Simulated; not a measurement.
Crystal: RbFe2As2.

```
Rb As Fe
1.0
    -1.81906    1.81906    7.71132
     1.81906   -1.81906    7.71132
     1.81906    1.81906   -7.71132
Rb As Fe
1 2 2
Cartesian
  0.0000 0.0000 0.0000
  0.0000 0.0000 10.0320
  0.0000 0.0000 5.3906
  1.8191 0.0000 3.8557
  0.0000 1.8191 3.8557
```

The cell is a database's computed one.

Alike in all runs: program unnamed; functional PBE; potentials or basis built-in PAW; cutoff 420 eV (not typed: the program's choice for these potentials); k mesh 10 × 10 × 10; occupations fermi-dirac, width 0.05 eV.

The same cell was started in several ways:

```tsv
start	free energy over the lowest (meV/atom)	net moment (μB)	site or absolute moments (μB)	gap
collinear spin, random start of up to 2.73 μB	0.0	-2.31	Rb +0.01; As +0.08; Fe -1.29	none (metal or under the smearing width)
collinear spin, ferrimagnetic start of up to 3 μB	0.0	2.31	Rb -0.01; As -0.08; Fe +1.29	none (metal or under the smearing width)
collinear spin, ferromagnetic start of up to 3 μB	0.0	2.31	Rb -0.01; As -0.08; Fe +1.29	none (metal or under the smearing width)
no spin polarisation	41.4	-	-	none (metal or under the smearing width)
```

Allowing spin polarisation gains 41 meV/atom. A still lower state may exist.

Caveats: the starting moments weren't kept (some runs); forces of over 1 eV/Å show positions far from the minimum, so gaps and moduli don't describe the material at rest (some runs).

Time and hardware: 4 timed runs behind this (PBE single point; inputs of 5 atoms) took 14 s to 2.4 min of wall time each, on 2 threads of Intel Xeon Platinum 8259CL (Skylake/Cascade Lake). Launch command: `dft run input.yaml --threads 2 --pin off --max-ram 5632MiB --backend cpu --events-out ev --progress --plain --runs-dir out`. The hosts were shared with other jobs. The program was a development build.
